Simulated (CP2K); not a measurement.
# PIr2 under changes of volume

One of the cells (14.131 Å³/atom); the others are scaled copies at fixed shape and fractional positions:

```xyz
3
Lattice="3.9138 0.0000 0.0000 1.9569 3.3895 0.0000 1.9569 1.1298 3.1956" Properties=species:S:1:pos:R:3 pbc="T T T"
Ir    5.8708    3.3895    2.3967
Ir    1.9569    1.1298    0.7989
P     0.0000    0.0000    0.0000
```

```yaml
Program: CP2K 2026.2
Functional: PBE
Potentials_or_basis: POTENTIAL_UZH Ir GTH-PBE-q17, P GTH-PBE-q5; TZVP-MOLOPT-PBE-GTH basis
Density_cutoff: 6123 eV
k_mesh: 8 × 8 × 8
Occupations: fermi-dirac, width 0.05 eV
Spin: no spin polarisation
```

```tsv
volume (Å³/atom)	energy over the lowest point (meV/atom)	pressure (GPa)
13.283	103.57	30.0
13.566	58.21	21.6
13.848	26.81	14.2
14.131	7.86	7.5
14.414	0.00	1.6
14.696	?	?
14.979	12.81	-8.4
```

Question: What does the run at 14.696 Å³/atom give?

Answer: Energy over the lowest point 2.01 meV/atom; pressure -3.7 GPa.

Worked out: A Birch-Murnaghan fit of order 3 (a polynomial in V^(-2/3)) to the other rows has its minimum at 14.49 Å³/atom with B0 = V·E''(V) = 278 GPa and B' = 4.9. It gives 1.99 meV/atom at 14.696 Å³/atom, against the run's 2.01, and -dE/dV = -3.7 GPa, against -3.7.

Energies are extrapolated to zero smearing.

Caveats: the basis of atomic orbitals isn't converged, which shifts pressures, moduli and gaps.

Run times: 7 timed runs behind this (PBE single point; inputs of 3 atoms) needed 95 s to 1.9 min of wall time each (median 98 s), on one thread of Arm Neoverse V1. Launch command: `OMP_NUM_THREADS=1 cp2k.psmp -i pir2_eos.inp -o pir2_eos.out`. The hosts were shared with other jobs.
